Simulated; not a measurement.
YSi2Os2 (I4/mmm)

These are results of an electronic-structure code, DFT PBE, scalar-relativistic, plane waves, PAW, not measurements.

Settings: cutoff 420 eV, Γ-centred mesh 12×12×12 on the computed 5-atom cell, Gaussian smearing of 0.10 eV; no spin polarisation.

The structure is relaxed at this level of theory with its symmetry kept. Whether it is the stable form of this composition wasn't checked.

```xyz
5
Lattice="-2.0853 2.0853 4.8504 2.0853 -2.0853 4.8504 2.0853 2.0853 -4.8504" Properties=species:S:1:pos:R:3 pbc="T T T"
Y     0.0000    0.0000    0.0000
Si    0.0000    0.0000    3.6085
Si    0.0000    0.0000    6.0923
Os    0.0000    2.0853    2.4252
Os    2.0853    0.0000    2.4252
```

```json
{"Space group": "I4/mmm (No. 139)", "Volume per atom": "16.87 Å³", "Formation energy from the elements' standard states (uncorrected)": "-0.711 eV/atom", "Kohn–Sham band gap": "none (metal)", "Density of states at the Fermi level": "2.69 states/eV per cell", "Löwdin character within 0.5 eV of the Fermi level": "Os 5d 58 %, Y 4d 21 %, Si 3p 10 %, unprojected 5 %", "Bader charges (e)": "Y (1 in the cell) 1.72, Si (2 in the cell) 0.49, Os (2 in the cell) -1.35"}
```

Spin-orbit coupling is left out, which matters for the bands of heavy elements.

Cost: 1 run of about 2.6 core-minutes, on Arm Neoverse V1 (shared hosts).